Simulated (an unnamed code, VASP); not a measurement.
# BaTiO3 (R3m) in two plane-wave programs, part 2 of 2

Aim: how closely do two programs agree when they are given the same cell, functional and k mesh? The cell is taken from a series of runs on this material, whose earlier steps may have relaxed, scaled, displaced or heated it; both programs get it as it stands.

VASP 6.6.1 and the unnamed code.

So far. Step 2 (unnamed code: single point, HSE06): The run ends at a pressure of 1.03 GPa, with forces up to 0.18 eV/Å.

## (3) VASP: single point, HSE06

Level of this step: HSE06, no spin polarisation; plane waves and PAW (Ba_sv, Ti_sv, O) (VASP).

The same cell, functional, mesh and smearing now go to VASP, with its own data sets.

Lines of VASP's logs that name or quote its potential files are left out.

The run reads the wave functions of an earlier VASP run, which isn't shown here.

The input, INCAR:

```
SYSTEM = BaTiO3
PREC = Accurate
ENCUT = 520
EDIFF = 1E-06
NELM = 100
ISMEAR = -1
SIGMA = 0.01
LREAL = .FALSE.
ALGO = Normal
LHFCALC = .TRUE.
AEXX = 0.25
GGA = PE
HFSCREEN = 0.208
LASPH = .TRUE.
NBANDS = 26
PRECFOCK = Fast
LORBIT = 11
LWAVE = .FALSE.
LCHARG = .FALSE.
KPAR = 8
ISIF = 2
```

The input, POSCAR:

```
BaTiO3
1.0
    2.8176082258      1.6267468511      2.3085877939
   -2.8176082258      1.6267468511      2.3085877939
    0.0000000000     -3.2534937517      2.3085877591
Ba Ti O
1 1 3
Direct
    0.0004442410      0.0004442410      0.0004442410
    0.5114529022      0.5114529022      0.5114529022
    0.4884884744      0.9822269081      0.4884884744
    0.4884884744      0.4884884744      0.9822269081
    0.9822269081      0.4884884744      0.4884884744
```

The input, KPOINTS:

```
Automatic mesh
0
Gamma
5 5 5
0 0 0
```

The projector-augmented-wave data sets are Ba_sv, Ti_sv and O (PBE family, release 64).

Launch:

```bash
mpirun -np 8 vasp_std
```

Numbers of over 12 decimals in the logs are rounded to 6 here.

The program printed:

```text
[banner, memory and clock lines left out]
running    8 mpi-ranks, on    1 nodes
 distrk:  each k-point on    1 cores,    8 groups
 distr:  one band on    1 cores,    1 groups

 POSCAR found type information on POSCAR BaTiO
 POSCAR found :  3 types and       5 ions
|                                                                             |
|           W    W    AA    RRRRR   N    N  II  N    N   GGGG   !!!           |
|           W    W   A  A   R    R  NN   N  II  NN   N  G    G  !!!           |
|           W    W  A    A  R    R  N N  N  II  N N  N  G       !!!           |
|           W WW W  AAAAAA  RRRRR   N  N N  II  N  N N  G  GGG   !            |
|           WW  WW  A    A  R   R   N   NN  II  N   NN  G    G                |
|           W    W  A    A  R    R  N    N  II  N    N   GGGG   !!!           |
|                                                                             |
|     For optimal performance we recommend to set                             |
|       NCORE = 2 up to number-of-cores-per-socket                            |
|     NCORE specifies how many cores store one orbital (NPAR=cpu/NCORE).      |
|     This setting can greatly improve the performance of VASP for DFT.       |
|     The default, NCORE=1 might be grossly inefficient on modern             |
|     multi-core architectures or massively parallel machines. Do your        |
|     Unfortunately you need to use the default for GW and RPA                |
|     calculations (for HF NCORE is supported but not extensively tested      |
|     yet).                                                                   |
|                                                                             |

 LDA part: xc-table for (Slater+PW92), standard interpolation
 found WAVECAR, reading the header
 POSCAR, INCAR and KPOINTS ok, starting setup
 FFT: planning ... GRIDC
 FFT: planning ... GRID_SOFT
 FFT: planning ... GRID
 reading WAVECAR
 the WAVECAR file was read successfully
 initial charge from wavefunction
 entering main loop
       N       E                     dE             d eps       ncg     rms          rms(c)
DAV:   1    -0.485953617781E+02   -0.48595E+02   -0.18803E+00  1198   0.124E+01    0.340E+00
DAV:   2    -0.484155084245E+02    0.17985E+00   -0.52380E-01  1148   0.955E+00    0.814E-01
DAV:   3    -0.484395128340E+02   -0.24004E-01   -0.61550E-02  1448   0.176E+00    0.754E-01
DAV:   4    -0.484337558293E+02    0.57570E-02   -0.25514E-02  1310   0.164E+00    0.344E-01
DAV:   5    -0.484345878464E+02   -0.83202E-03   -0.20403E-03  1136   0.333E-01    0.190E-01
DAV:   6    -0.484343569602E+02    0.23089E-03   -0.82063E-04  1392   0.272E-01    0.107E-01
DAV:   7    -0.484343774822E+02   -0.20522E-04   -0.14706E-04  1210   0.124E-01    0.701E-02
DAV:   8    -0.484343781191E+02   -0.63693E-06   -0.42005E-05  1344   0.725E-02    0.424E-02
DAV:   9    -0.484343815895E+02   -0.34704E-05   -0.57752E-06  1186   0.235E-02    0.239E-02
DAV:  10    -0.484343835857E+02   -0.19962E-05   -0.29318E-06  1008   0.131E-02    0.146E-02
DAV:  11    -0.484343848076E+02   -0.12219E-05   -0.74540E-07   636   0.821E-03    0.917E-03
DAV:  12    -0.484343854687E+02   -0.66112E-06   -0.46911E-07   562   0.566E-03
   1 F= -.48434385E+02 E0= -.48434385E+02  d E =-.359067E-11
```

Hardware: 8 MPI ranks of Intel Xeon Platinum 8375C at 2.90GHz (Ice Lake), shared host.

Parts of OUTCAR (step 3):

```text
ion  position               nearest neighbor table
   1  0.000  0.000  0.000-   4 2.76   3 2.76   5 2.76   5 2.82   3 2.82   3 2.82   5 2.82   4 2.82
                             4 2.82   4 2.89   3 2.89   5 2.89   2 3.39   2 3.43   2 3.43   2 3.43
   2  0.511  0.511  0.511-   4 1.88   3 1.88   5 1.88   3 2.12   5 2.12   4 2.12   1 3.39   1 3.43
                             1 3.43   1 3.43   1 3.48   1 3.48   1 3.48   1 3.54
   3  0.488  0.982  0.488-   2 1.88   2 2.12   1 2.76   1 2.82   1 2.82   1 2.89
   4  0.488  0.488  0.982-   2 1.88   2 2.12   1 2.76   1 2.82   1 2.82   1 2.89
   5  0.982  0.488  0.488-   2 1.88   2 2.12   1 2.76   1 2.82   1 2.82   1 2.89

  LATTYP: Found a trigonal (rhomboedric) cell.
 ALAT       =     3.9893356632
 COS(alpha) =     0.0023227944

 Subroutine GETGRP returns: Found  6 space group operations
 (whereof  6 operations were pure point group operations)

The static configuration has the point symmetry C_3v.

 Found     19 irreducible k-points:

   k-points           NKPTS =     19   k-points in BZ     NKDIM =    125   number of bands    NBANDS=     26

   dimension x,y,z NGX =    30 NGY =   30 NGZ =   30
   dimension x,y,z NGXF=    60 NGYF=   60 NGZF=   60

   ENCUT  =  520.0 eV  38.22 Ry    6.18 a.u.   7.42  7.42  7.42*2*pi/ulx,y,z

   NELECT =      40.0000    total number of electrons

 k-points in reciprocal lattice and weights: Automatic mesh
   0.00000000  0.00000000  0.00000000       0.008
   0.20000000  0.00000000  0.00000000       0.048
   0.40000000  0.00000000  0.00000000       0.048
   0.20000000  0.20000000  0.00000000       0.048
   0.40000000  0.20000000  0.00000000       0.096
  -0.40000000  0.20000000 -0.00000000       0.096
  -0.20000000  0.20000000  0.00000000       0.048
   0.40000000  0.40000000  0.00000000       0.048
  -0.40000000  0.40000000  0.00000000       0.048
[...]
0.40000000  0.40000000  0.40000000       0.016
  -0.40000000  0.40000000  0.40000000       0.048

  exchange ACFDT corr.  =         0.00000000  see jH, gK, PRB 81, 115126

 average (electrostatic) potential at core
       1 -29.1926       2 -71.8973       3 -63.3415       4 -63.3415       5 -63.3415

 E-fermi :   2.9136

 k-point     1 :       0.0000    0.0000    0.0000
  band No.  band energies     occupation
    ...
     16       1.4266      2.00000
     17       1.6463      2.00000
     18       2.3720      2.00000
     19       2.4737      2.00000
     20       2.4737      2.00000
     21       6.5690      0.00000
     22       6.5690      0.00000
     23       6.7018      0.00000
     24       8.7164      0.00000
     25       8.7164      0.00000
    ...

 k-point     2 :       0.2000    0.0000    0.0000
  band No.  band energies     occupation
    ...
     16       1.0839      2.00000
     17       1.3859      2.00000
     18       1.7332      2.00000
     19       2.2744      2.00000
     20       2.2910      2.00000
     21       6.6437      0.00000
     22       7.1295      0.00000
     23       7.1943      0.00000
     24       8.7160      0.00000
     25       9.6306      0.00000
    ...

 k-point     3 :       0.4000    0.0000    0.0000
  band No.  band energies     occupation
    ...
     16       0.6968      2.00000
     17       1.0260      2.00000
     18       1.1250      2.00000
     19       1.9029      2.00000
     20       1.9859      2.00000
     21       6.7508      0.00000
     22       8.0479      0.00000
     23       8.1488      0.00000
     24       8.7002      0.00000
     25      10.5233      0.00000
    ...

  Total        1.0528590      1.0528590      1.1736024      0.0000000     -0.0000000      0.0000000
  in kB       26.5694505     26.5694505     29.6164725      0.0000000     -0.0000000      0.0000000
  external PRESSURE =      27.5851245 kB  Pullay stress =       0.0000000 kB

  energy-cutoff  :      520.00
  volume of cell :       63.49
      direct lattice vectors                 reciprocal lattice vectors
     2.817608226  1.626746851  2.308587794     0.177455473  0.102453964  0.144388417
    -2.817608226  1.626746851  2.308587794    -0.177455473  0.102453964  0.144388417
     0.000000000 -3.253493752  2.308587759     0.000000000 -0.204907931  0.144388415

 POSITION                                       TOTAL-FORCE (eV/Angst)
 -----------------------------------------------------------------------------------
      0.00000     -0.00000      0.00308         0.000000      0.000000     -0.053909
      0.00000     -0.00000      3.54220         0.000000     -0.000000      0.130528
     -1.39116      0.80319      4.52299         0.130127     -0.075129     -0.025540
      0.00000     -1.60637      4.52299         0.000000      0.150258     -0.025540
      1.39116      0.80319      4.52299        -0.130127     -0.075129     -0.025540
 -----------------------------------------------------------------------------------
    total drift:                                0.000000     -0.000002      0.014639

  FREE ENERGIE OF THE ION-ELECTRON SYSTEM (eV)
  ---------------------------------------------------
  free  energy   TOTEN  =       -48.4343854687 eV

  energy  without entropy=      -48.4343854687  energy(sigma->0) =      -48.43438547

 total charge
# of ion       s       p       d       tot
------------------------------------------
    1        2.006   5.660   0.303   7.969
    2        2.227   6.300   1.643  10.170
    3        1.568   3.515   0.000   5.084
    4        1.568   3.515   0.000   5.084
    5        1.568   3.515   0.000   5.084
--------------------------------------------------
tot          8.938  22.506   1.946  33.390

[... 3 further parts left out ...]
```

This run has no spin polarisation, so a moment on Ti, if there is one, isn't seen. Harder data sets than Ba_sv exist (the GW ones), and pressures, volumes and forces can shift noticeably with them.

## (4) Differences

Known differences besides the potentials themselves: exact exchange at q = 0 is treated differently, which shows on coarse meshes; VASP keeps PBE cores, the unnamed code makes them for the functional; the cutoff is 420 eV in the unnamed code and 520 eV in VASP; VASP takes a coarser grid for exact exchange (PRECFOCK = Fast). Total energies have different zeros and are not compared.

Both answers:

```
              quantity  unnamed  VASP  difference
        pressure (GPa)    1.03   2.76       -1.73
gap on the k mesh (eV)   3.936  3.874      +0.062
```

Forces (eV/Å; atoms numbered as in POSCAR):

```
atom         unnamed x, y, z            VASP x, y, z
 Ba1    0.000, 0.000, -0.013    0.000, 0.000, -0.054
 Ti2     0.000, 0.000, 0.181     0.000, 0.000, 0.131
  O3   0.142, -0.082, -0.056   0.130, -0.075, -0.026
  O4    0.000, 0.164, -0.056    0.000, 0.150, -0.026
  O5  -0.142, -0.082, -0.056  -0.130, -0.075, -0.026
```

The forces differ by 22 meV/Å r.m.s., which is 28.7 % of the r.m.s. force of 0.077 eV/Å (both taken over all components). A gap on the mesh is an upper bound, since the band edges may lie between its points.

## (5) Summary of results

| Property | Result |
| --- | --- |
| r.m.s. force difference (single point, HSE06) | 22 meV/Å |
| difference in pressure (single point, HSE06) | -1.7 GPa |
| difference in gap on the k mesh (single point, HSE06) | 0.062 eV |

What this shows: The r.m.s. force difference is 22 meV/Å (single point, HSE06), beyond the 12 meV/Å picked in this series as the mark of a large difference. By the marks of this series, far apart in the single point, HSE06 pair: the r.m.s. force difference, 22 meV/Å and the difference in pressure, -1.7 GPa. What causes the difference of the single point, HSE06 pair stays open here. Such differences can come from data sets, numerical settings and the points named under the comparisons, not from the functional's error against experiment.

[Lines on the potential files, build, host, timing and source positions are cut from VASP's logs without a mark.]

[Logs are printed without paths, hosts, clocks, repeated set-up lines and the standing remarks that a program may print on its own settings, such as how far it seeks lower states.]

[Hosts, paths, dates, database ids (printed as entryN), source tags and the programs' standing remarks are cut or masked in the printed files.]

[VASP runs that did not converge can be left out without a line of their own.]
